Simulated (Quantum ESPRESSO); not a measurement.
Crystal: BaFeO3.

```
Ba Fe O
1.0
     4.02000    0.00000    0.00000
     0.00000    4.02000    0.00000
     0.00000    0.00000    4.02000
Ba Fe O
1 1 3
Direct
  0.00000 0.00000 0.00000
  0.50000 0.50000 0.50000
  0.50000 0.00000 0.50000
  0.00000 0.50000 0.50000
  0.50000 0.50000 0.00000
```

Base run:

```yaml
Program: Quantum ESPRESSO 7.5
Functional: LDA
Potentials_or_basis: GBRV 1.5 LDA
Cutoff: 762 eV
Density_cutoff: 6095 eV
k_mesh: 7 × 7 × 7
Occupations: fermi-dirac, width 0.05 eV
Spin: collinear spin, ferromagnetic start
Starting_moments: "[0.0, 3.0, 0.0, 0.0, 0.0] μB"
```

Its results: band gap on the k mesh none (metal or under the smearing width); pressure -16.2 GPa; net moment 3.85 μB per cell; site moments Ba +0.01; Fe +2.95; O +0.19 μB.

Problem. The run is repeated on the same cell with these changes: functional from LDA to PBEsol; potentials or basis from GBRV 1.5 LDA to GBRV 1.5 PBEsol. What comes out?

Solution. Band gap on the k mesh none (metal or under the smearing width); pressure -11.3 GPa; net moment 3.87 μB per cell; site moments Ba +0.01; Fe +3.03; O +0.18 μB.

Caveats: a cell with one magnetic atom can't hold antiferromagnetic order, which such compounds often take; semilocal functionals often make such compounds metallic where correlation or magnetic order opens a gap, which also shifts bond lengths; so large a pressure means that the cell lies far from this level's equilibrium, or that cutoff or potentials fall short (some runs).

Not every run made on this cell is shown here.

Wall-clock times with 5 atoms in the input: LDA band structure, 2.4 min on 2 MPI ranks of Arm Neoverse V2; PBEsol band structure, 3 min on 2 MPI ranks of Arm Neoverse V1. This isn't a like-for-like benchmark. The hosts were shared with other jobs.
